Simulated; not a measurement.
Input and command of a calculation (plane waves; scalar-relativistic PAW potentials unless the input names others):

```yaml
crystal:
  lattice:
    - [5.4212604352, -2.0260615703, 0.0]
    - [5.4212604352, 2.0260615703, 0.0]
    - [-0.6600569016, 0.0, 6.5353352745]
  atoms:
    - { symbol: Hg, position: [0.0, 0.0, 0.0] }
    - { symbol: C, position: [0.2673034824, 0.2673034824, 0.2168100839] }
    - { symbol: C, position: [0.7326965176, 0.7326965176, 0.7831899161] }
    - { symbol: S, position: [0.1340549145, 0.1340549145, 0.3182203612] }
    - { symbol: S, position: [0.8659450855, 0.8659450855, 0.6817796388] }
    - { symbol: "N", position: [0.3635768755, 0.3635768755, 0.1509370157] }
    - { symbol: "N", position: [0.6364231245, 0.6364231245, 0.8490629843] }
basis:
  ecutwfc: 500
kpoints:
  mp_grid: { grid: [6, 6, 4] }
hamiltonian:
  xc: r2scan
scf:
  occupations: { method: gaussian, width: 0.02 }
  mixing: { algorithm: anderson, beta: 1.5, ndim: 1, preconditioner: none }
  max_iter: 100
output:
  forces: true
  eigenvalues: true
  stress: true
relax:
  adjacent_minimum: "off"
  f_tol: 0.01
  max_steps: 80
  cell: { stress_tol: 0.05 }
```

```bash
dft run input.yaml --threads 1 --pin off --max-ram 2560MiB --backend cpu --events-out ev --progress --plain --runs-dir out
```

Will this input run?

The program refuses it, because of mixing far too strong (scf.mixing: not typed → {"algorithm": "anderson", "beta": 1.5, "ndim": 1, "preconditioner": "none"}). Without that key it is accepted.

Abridged log:
```
Error: invalid value for `scf.mixing.beta`: must be finite and in (0, 1]; got 1.5
```